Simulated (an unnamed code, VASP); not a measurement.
**CaF2: VASP beside the unnamed code**

INCAR

```
PREC = Accurate ; ENCUT = 520
EDIFF = 1E-6 ; ISMEAR = 0
SIGMA = 0.05 ; LREAL = F
LASPH = T ; NELM = 80
ALGO = Fast ; ISIF = 2
LWAVE = F ; LCHARG = T
GGA = PE ; LELF = T
LVHAR = T ; NBANDS = 19
```

Contents of KPOINTS:

```
Automatic mesh
0
Gamma
  6 6 8
```

Contents of POSCAR:

```
CaF2
1.0
    3.7495730000     -0.0187478650      0.0000000000
   -0.0187478650      3.7495730000      0.0000000000
    0.0000000000      0.0000000000      3.0228940000
Ca F
1 2
Direct
    0.0000000000      0.0000000000      0.5000000000
    0.0000000000      0.5000000000      0.0000000000
    0.5000000000      0.0000000000      0.0000000000
```

Input for the unnamed code:

```yaml
crystal:
  lattice:
    - [3.749573, -0.018747865, 0.0]
    - [-0.018747865, 3.749573, 0.0]
    - [0.0, 0.0, 3.022894]
  atoms:
    - { symbol: Ca, position: [0.0, 0.0, 0.5] }
    - { symbol: F, position: [0.0, 0.5, 0.0] }
    - { symbol: F, position: [0.5, 0.0, 0.0] }
basis:
  ecutwfc: 420
kpoints:
  mp_grid: { grid: [6, 6, 8] }
hamiltonian:
  xc: pbe
scf:
  occupations: { method: gaussian, width: 0.05 }
output:
  forces: true
  stress: true
  eigenvalues: true
```

Change from the starting cell: strain -0.0100 x Voigt [0, 0, 0, 0, 0, 1], atoms carried along.

Alike in both runs: task single point; functional PBE; k mesh 6 × 6 × 8; occupations gaussian, width 0.05 eV; no spin polarisation.

|  | VASP | unnamed code |
| --- | --- | --- |
| version | VASP 6.6.1 | unnamed code |
| potentials or method | VASP PAW PBE potentials, release 64 (Ca_sv, F) | scalar-relativistic, plane waves, PAW |
| plane-wave cutoff (eV) | 520 | 420 |
| valence electrons in the cell | 24 | 24 |

The unnamed code gave:

| Item | Value |
| --- | --- |
| gap on the k mesh at the Fermi level (eV) | 5.15 |
| least direct gap on the mesh (eV) | 5.71 |
| pressure (GPa) | -0.2 |
| largest component of the traceless stress (GPa) | 0.51 |

**Question.** What did VASP give for the same quantities?

**Answer.** gap on the k mesh at the Fermi level (eV): 5.14; least direct gap on the mesh (eV): 5.70; pressure (GPa): 0.0; largest component of the traceless stress (GPa): 0.51.

A k mesh can miss the band edges.
